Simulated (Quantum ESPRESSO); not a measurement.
Write the native input for Quantum ESPRESSO 7.5 that does the following.

```
Task                : single point
Functional          : PBE
Potentials or basis : SSSP 1.3 efficiency PBE
Cutoff              : 748 eV
Density cutoff      : 5987 eV
k mesh              : 7 × 7 × 6
Occupations         : fermi-dirac, width 0.05 eV
Spin                : no spin polarisation
Mixing beta         : 0.5
Most SCF iterations : 120
SCF threshold       : 2.4e-09 Ry
```

The system is Li2TiO3.

```
Ti O Li
1.0
     2.57104   -4.28082    0.00000
     2.57104    4.28082    0.00000
    -1.88026    0.00000    4.66976
Ti O Li
2 6 4
Direct
  0.58960 0.41040 0.75000
  0.41040 0.58960 0.25000
  0.00000 0.50000 0.00000
  0.64938 0.79833 0.01119
  0.50000 0.00000 0.50000
  0.35062 0.20167 0.98881
  0.20167 0.35062 0.48881
  0.79833 0.64938 0.51119
  0.24373 0.75627 0.75000
  0.91941 0.08059 0.75000
  0.75627 0.24373 0.25000
  0.08059 0.91941 0.25000
```

The cell comes from a database or a generator and needn't be the stable form of this composition.

The input as run:

pw.in

```
&CONTROL
  calculation = 'scf'
  prefix = 'pwscf'
  outdir = './tmp'
  pseudo_dir = './pseudo'
  tprnfor = .true.
  tstress = .true.
  disk_io = 'low'
/
&SYSTEM
  ibrav = 0
  celldm(1) = 8
  nat = 12
  ntyp = 3
  ecutwfc = 55
  ecutrho = 440
  nbnd = 48
  occupations = 'smearing'
  smearing = 'fd'
  degauss = 0.00367493
/
&ELECTRONS
  conv_thr = 2.4d-09
  electron_maxstep = 120
  mixing_beta = 0.5
/
ATOMIC_SPECIES
Ti    47.8670 ti_pbe_v1.4.uspp.F.UPF
O     15.9990 O.pbe-n-kjpaw_psl.0.1.UPF
Li     6.9400 li_pbe_v1.4.uspp.F.UPF
CELL_PARAMETERS alat
  0.6073209834359  -1.0111965429065   0.0000000000000
  0.6073209834359   1.0111965429065   0.0000000000000
 -0.4441467142197   0.0000000000000   1.1030719553123
ATOMIC_POSITIONS crystal
Ti     0.5896021000    0.4103979000    0.7500000000
Ti     0.4103979000    0.5896021000    0.2500000000
O      0.0000000000    0.5000000000    0.0000000000
O      0.6493845900    0.7983304600    0.0111928800
O      0.5000000000    0.0000000000    0.5000000000
O      0.3506154100    0.2016695400    0.9888071200
O      0.2016695400    0.3506154100    0.4888071200
O      0.7983304600    0.6493845900    0.5111928800
Li     0.2437255100    0.7562744900    0.7500000000
Li     0.9194118500    0.0805881500    0.7500000000
Li     0.7562744900    0.2437255100    0.2500000000
Li     0.0805881500    0.9194118500    0.2500000000
K_POINTS automatic
7 7 6 0 0 0
```

pp_density.in

```
&INPUTPP
  prefix = 'pwscf'
  outdir = './tmp'
  filplot = 'density.dat'
  plot_num = 0
/
&PLOT
  nfile = 1
  filepp(1) = 'density.dat'
  iflag = 3
  output_format = 6
  fileout = 'density.cube'
/
```

pp_potential.in

```
&INPUTPP
  prefix = 'pwscf'
  outdir = './tmp'
  filplot = 'potential.dat'
  plot_num = 11
/
&PLOT
  nfile = 1
  filepp(1) = 'potential.dat'
  iflag = 3
  output_format = 6
  fileout = 'potential.cube'
/
```

Potentials or basis: SSSP 1.3 efficiency PBE.

The run is started by

```bash
$ OMP_NUM_THREADS=1 mpirun -n 2 pw.x -nk 2 -in pw.in > pw.out
$ OMP_NUM_THREADS=1 mpirun -n 1 pp.x -in pp_density.in > pp_density.out
$ OMP_NUM_THREADS=1 mpirun -n 1 pp.x -in pp_potential.in > pp_potential.out
```

Results of the run:

- Pressure: 3.9 GPa
- Largest force: 0.076 eV/Å
- Band gap on the k mesh: 2.55 eV, indirect (least direct gap 2.63 eV)

Caveat: an odd mesh through Γ misses points on the zone boundary, where band edges often lie.

Wall time 5.1 min on 2 MPI ranks on Arm Neoverse V1 (shared host), peak memory 0.9 GiB a rank.
